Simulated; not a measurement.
Runs of the program on LaSe. Symmetry: Fm-3m, No. 225, cubic system. Conventional cell: a = 6.060 Å, b = 6.060 Å, c = 6.060 Å, α = 90.00°, β = 90.00°, γ = 90.00°. Around La (site symmetry m-3m) lie 6 Se at 3.03 Å. Around Se (site symmetry m-3m) lie 6 La at 3.03 Å.

```csv
task,level,potentials or basis,spin,cell,k mesh,cutoff (eV),smearing,pressure (GPa)
single point,PBEsol,"all-electron LAPW, scalar-relativistic",off,as given,8 × 8 × 8,173,gaussian 0.02 eV,-1.4
relaxation of cell and atoms,PBEsol+D3(BJ),"all-electron LAPW, scalar-relativistic",off,relaxed,8 × 8 × 8,-,fermi-dirac 0.05 eV,0.0
band structure,PBEsol,"all-electron LAPW, relativistic spinors","SOC, no magnetisation",as given,6 × 6 × 6,174,fermi-dirac 0.05 eV,-1.5
band structure,LDA,"all-electron LAPW, relativistic spinors","SOC, no magnetisation",as given,6 × 6 × 6,173,fermi-dirac 0.05 eV,(a)
```

Alike in all rows: basis error allowed 0.001 eV/atom.

Task: Estimate the missing entries.

Result: (a) -3.2.

Caveats: the k mesh is thin for a metal, which can move the energy by tens of meV per atom (some runs).

Runs at the PBE level aren't shown here.

Wall times with 2 atoms in the input: PBEsol single point, 3.5 s; PBEsol+D3(BJ) cell relaxation, 17 s; PBEsol band structure with spin-orbit coupling, 44 s; LDA band structure with spin-orbit coupling, 47 s. They ran on 2 threads of Arm Neoverse V1 or Arm Neoverse V2. This isn't a like-for-like benchmark. The hosts were shared, and the program was a development build.
